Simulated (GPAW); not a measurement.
The system is TiAl.

```xyz
2
Lattice="2.8673 0.0000 0.0000 -1.4336 2.4831 0.0000 0.0000 0.0000 4.6781" Properties=species:S:1:pos:R:3 pbc="T T T"
Ti    0.0000    0.0000    0.0000
Al    0.0000    1.6554    2.3390
```

The cell comes from a database or a generator and needn't be the stable form of this composition.

| Item | Value |
| --- | --- |
| Program | GPAW 26.7.0 |
| Task | relaxation of cell and atoms |
| Functional | PBEsol |
| Dispersion | D3(BJ)+ATM |
| Potentials or basis | PAW data sets generated in the run's folder for this functional |
| Cutoff | 600 eV |
| Basis | pw |
| k mesh | 9 × 9 × 5 |
| Occupations | fermi-dirac, width 0.05 eV |
| Spin | no spin polarisation |

At the start: pressure -6.8 GPa; volume 16.65 Å³/atom.

**Question.** How do energy, volume and symmetry change on relaxing?

**Answer.** Over 7 steps the energy falls by 20.7 meV/atom and the volume is 15.63 Å³/atom (-6.1 %); space group P-6m2 (No. 187, to 0.05 Å).

Step by step:
| step | energy change (eV) | largest force (eV/Å) | pressure (GPa) | volume (Å³) |
| --- | --- | --- | --- | --- |
| 1 | 0.0000 | 0.0000 | -6.79 | 33.31 |
| 2 | -0.0178 | 0.0000 | -5.31 | 32.81 |
| 3 | -0.0400 | 0.0000 | 0.35 | 31.18 |
| 4 | -0.0405 | 0.0000 | -0.03 | 31.28 |
| 5 | -0.0407 | 0.0000 | -0.11 | 31.30 |
| 6 | -0.0413 | 0.0000 | -0.20 | 31.30 |
| 7 | -0.0414 | 0.0000 | -0.09 | 31.27 |

Final structure:
```xyz
2
Lattice="2.8023 0.0000 0.0000 -1.4011 2.4269 0.0000 0.0000 0.0000 4.5973" Properties=species:S:1:pos:R:3 pbc="T T T"
Ti    0.0000    0.0000    0.0000
Al    0.0000    1.6179    2.2987
```

Caveat: the real-space grid changes only in steps as the cell moves; pairwise dispersion overbinds metals, which lowers pressure and volume.

Time and hardware: the GPAW run behind this (2 atoms in its input) took 72 s of wall time on one thread of Arm Neoverse V2. The host was shared with other jobs, which can slow a run.
